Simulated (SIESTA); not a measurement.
ScF3 under changes of volume

One of the cells (16.150 Å³/atom); the others are scaled copies at fixed shape and fractional positions:

```xyz
4
Lattice="4.0125 0.0000 0.0000 0.0000 4.0125 0.0000 0.0000 0.0000 4.0125" Properties=species:S:1:pos:R:3 pbc="T T T"
Sc    0.0000    0.0000    0.0000
F     0.0000    0.0000    2.0062
F     0.0000    2.0062    0.0000
F     2.0062    0.0000    0.0000
```

| Item | Value |
| --- | --- |
| Program | SIESTA 5.4.2 |
| Functional | PBE |
| Potentials or basis | SG15 1.2 (PBE files) or PseudoDojo by element |
| Basis | DZP (energy shift 0.002 Ry) |
| Grid cutoff | 800 Ry |
| Energy shift | 0.002 Ry |
| k mesh | 7 × 7 × 7 |
| Occupations | fermi-dirac, width 0.05 eV |
| Spin | no spin polarisation |

```csv
volume (Å³/atom),energy over the lowest point (meV/atom),pressure (GPa),gap on the mesh (eV)
15.181,61.62,12.5,6.32
15.504,39.32,9.7,6.21
15.827,22.52,7.1,6.11
16.150,10.63,4.7,6.00
16.473,3.28,2.6,5.90
16.796,0.00,0.7,5.80
17.119,?,?,?
```

Problem. What does the run at 17.119 Å³/atom give?

Solution. Energy over the lowest point 0.25 meV/atom; pressure -1.0 GPa; gap on the mesh 5.70 eV.

Worked out: A Birch-Murnaghan fit of order 3 (a polynomial in V^(-2/3)) to the other rows has its minimum at 16.92 Å³/atom, just outside them, with B0 = V·E''(V) = 93 GPa and B' = 4.0. It gives 0.44 meV/atom at 17.119 Å³/atom, against the run's 0.25, and -dE/dV = -1.1 GPa, against -1.0. A straight line through the other rows of the gap, of slope -5.14 eV per unit of ln V, extrapolates to 5.70 eV, against the run's 5.70.

Energies are extrapolated to zero smearing.

Caveats: semicore shells carry a single zeta, which can move pressures by several GPa and volumes by a few percent; an odd mesh through Γ misses points on the zone boundary, where band edges often lie; the basis of atomic orbitals isn't converged, which shifts pressures, moduli and gaps.

Run times: 7 timed runs behind this (PBE single point; inputs of 4 atoms) took 41 to 47 s of wall time each (median 43 s), on one thread of Arm Neoverse V1. Launch command of the longest: `siesta < ScF3.fdf > ScF3.out 2>&1`. The hosts were shared with other jobs, which can slow a run.
